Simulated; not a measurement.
# What moves the field gradients of Li2S with nitrogen replacing S?

Cell of run 1: a supercell of Li2S (antifluorite type, Fm-3m) built from an entry of the Crystallography Open Database (COD) (the entry's cell lengths or inner coordinates differ somewhat from later room-temperature determinations), with all atoms left at the host's positions.

Space group Fm-3m (No. 225); a = 11.3780 Å.

| site | Wyckoff | site symmetry | x | y | z |
| --- | --- | --- | --- | --- | --- |
| Li1 | 32f | .3m | 0.1250 | 0.1250 | 0.1250 |
| Li4 | 32f | .3m | 0.6250 | 0.3750 | 0.3750 |
| N | 4a | m-3m | 0.0000 | 0.0000 | 0.0000 |
| S18 | 24d | m.mm | 0.2500 | 0.2500 | 0.0000 |
| S24 | 4b | m-3m | 0.5000 | 0.5000 | 0.5000 |

One atom of each set is listed; the run and its k-mesh use a cell of 24 atoms with edges of 8.05, 8.05, 8.05 Å.

Relaxed positions (PBE, cell held):

Li1 (0.1105, 0.1105, 0.1105)
Li4 (0.6281, 0.3719, 0.3719)
N (0.0000, 0.0000, 0.0000)
S18 (0.2500, 0.2500, 0.0000)
S24 (0.5000, 0.5000, 0.5000)

All runs are DFT with the program (plane waves and PAW, scalar-relativistic unless spin–orbit coupling is named, Γ-centred meshes, Fermi–Dirac smearing where given) in this cell, at cell charge -1.

Run 1: PBE, atoms at the host's positions; 420 eV, 3×3×3 k-points, smearing 0.01 eV.
Run 2: PBE, atoms relaxed; 420 eV, 3×3×3 k-points, smearing 0.01 eV.
Run 3: r2SCAN, at the relaxed atoms; 500 eV, 3×3×3 k-points, smearing 0.01 eV.

Question: What does each run give, and what moves the gradients most?

Answer: 

```csv
run,Li1 V_zz (η),S18 V_zz (η)
1,-0.12 (0.00),-1.81 (0.01)
2,-0.25 (0.00),1.71 (0.58)
3,-0.26 (0.00),1.64 (0.55)
```

V_zz in 10²¹ V/m²; 2 of the 5 sets of like atoms are followed. Against run 1, the gradient tensors on these sites move by at most 3.52 in run 2 (S18), 3.45 in run 3 (S18). Taken one at a time, the positions of the atoms (as given or relaxed) move the tensors on these sites by up to 3.52 (largest principal value of the change, on S18), the functional (r2SCAN with its higher cutoff) by 0.08 (S18). The defect's own atom has next to no gradient in any run.

The defect repeats with the cell of 24 atoms, so it feels its images: sites between two images don't show the values beside a lone defect, and zeros or small values of η there can come from the images' arrangement. A uniform background compensates the cell's charge. With these PAW files V_zz is typically within 2 to 3 % of all-electron values, but misses above 10 % occur on Li. The relaxation keeps the site symmetry m-3m of the start, so the impurity can't leave its site; a start off the site could end lower. In run 1 the gap is small for the k-mesh or the smearing, and small gradients can still move by 0.1 × 10²¹ V/m² or more. In run 1 the atoms aren't at the calculated equilibrium (largest force 1.1 eV/Å).

Timing: 3 timed runs behind this (inputs of 24 atoms) took 14 to 29 s of wall time each, on one thread of Arm Neoverse V2. Launch command: `dft run input.yaml --threads 1 --pin off --max-ram 2560MiB --backend cpu --events-out ev --progress --plain --runs-dir out`. The machines were shared with other jobs. The program was a development build.
